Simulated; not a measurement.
# Varying the input for CrSe2

The reference input for the program (plane-wave DFT with PAW):

```yaml
crystal:
  lattice:
    - [3.08525, -1.80265, 0.0]
    - [3.08525, 1.80265, 0.0]
    - [-1.04333, 0.0, 11.42446]
  atoms:
    - { symbol: Cr, position: [0.0, 0.0, 0.0], spin: 3.0 }
    - { symbol: Se, position: [0.3142, 0.3142, 0.876] }
    - { symbol: Se, position: [0.6858, 0.6858, 0.124] }
basis:
  ecutwfc: 420
kpoints:
  mp_grid: { grid: [6, 6, 2] }
hamiltonian:
  xc: pbe
scf:
  occupations: { method: gaussian, width: 0.1 }
  lower_state_search: "off"
output:
  forces: true
  stress: true
  eigenvalues: true
  populations: true
magnetization:
  spin_polarized: true
```

Command:

```bash
dft run input.yaml --threads 1 --pin off --max-ram 1331MiB --backend cpu --events-out ev --progress --plain --runs-dir out
```

The run converges in 14 SCF iterations on 26 irreducible k-points: pressure -1.05 GPa, largest force 0.139 eV/Å, no gap, cell moment 2.11 μB.

The inputs are trials, many of them unsound on purpose. Their numbers show the effect of the settings and aren't properties of the material. Each trial's input is given as a difference from the reference's; energies are extrapolated to zero smearing where there is one, and pressure is positive in compression.

Trial 1:

```diff
 crystal:
   atoms:
-    - { symbol: Cr, position: [0.0, 0.0, 0.0], spin: 3.0 }
-    - { symbol: Se, position: [0.3142, 0.3142, 0.876] }
-    - { symbol: Se, position: [0.6858, 0.6858, 0.124] }
+    - { symbol: Cr, position: [0.0, 0.0, 0.0], spin: 2.64 }
+    - { symbol: Se, position: [0.3142, 0.3142, 0.876], spin: -0.21 }
+    - { symbol: Se, position: [0.6858, 0.6858, 0.124], spin: -0.21 }
 basis:
+  ecutrho_ratio: 2
 kpoints:
-  mp_grid: { grid: [6, 6, 2] }
+  mp_grid: { grid: [2, 2, 1] }
 scf:
+  max_iter: 87
```

The run converges in 16 SCF iterations on 3 irreducible k-points: energy 113 meV per atom above the reference, pressure -0.19 GPa, largest force 0.158 eV/Å, no gap, cell moment 2.99 μB. It warns that the density cutoff lies under the recommended one.

Trial 2:

```diff
 crystal:
   atoms:
-    - { symbol: Cr, position: [0.0, 0.0, 0.0], spin: 3.0 }
-    - { symbol: Se, position: [0.3142, 0.3142, 0.876] }
-    - { symbol: Se, position: [0.6858, 0.6858, 0.124] }
+    - { symbol: Cr, position: [0.0, 0.0, 0.0], spin: 2.64 }
+    - { symbol: Se, position: [0.3142, 0.3142, 0.876], spin: -0.21 }
+    - { symbol: Se, position: [0.6858, 0.6858, 0.124], spin: -0.21 }
 kpoints:
-  mp_grid: { grid: [6, 6, 2] }
+  mp_grid: { kspacing: 0.63 }
 hamiltonian:
-  xc: pbe
+  xc: pbesol
+  dispersion: d3bjatm
 scf:
+  max_iter: 30
+  convergence: { dr2_threshold: "1e-10 eV" }
```

The run converges in 18 SCF iterations on 7 irreducible k-points: pressure -3.34 GPa, largest force 0.167 eV/Å, no gap, cell moment 2.25 μB.

Wall-clock times with 3 atoms in the input: PBEsol+D3(BJ)+ATM single point, 9 s; PBE single point (2 runs), 5 to 34 s each. They ran on one thread (processor not recorded). The times give a sense of scale, and aren't a controlled comparison. The program was a development build.
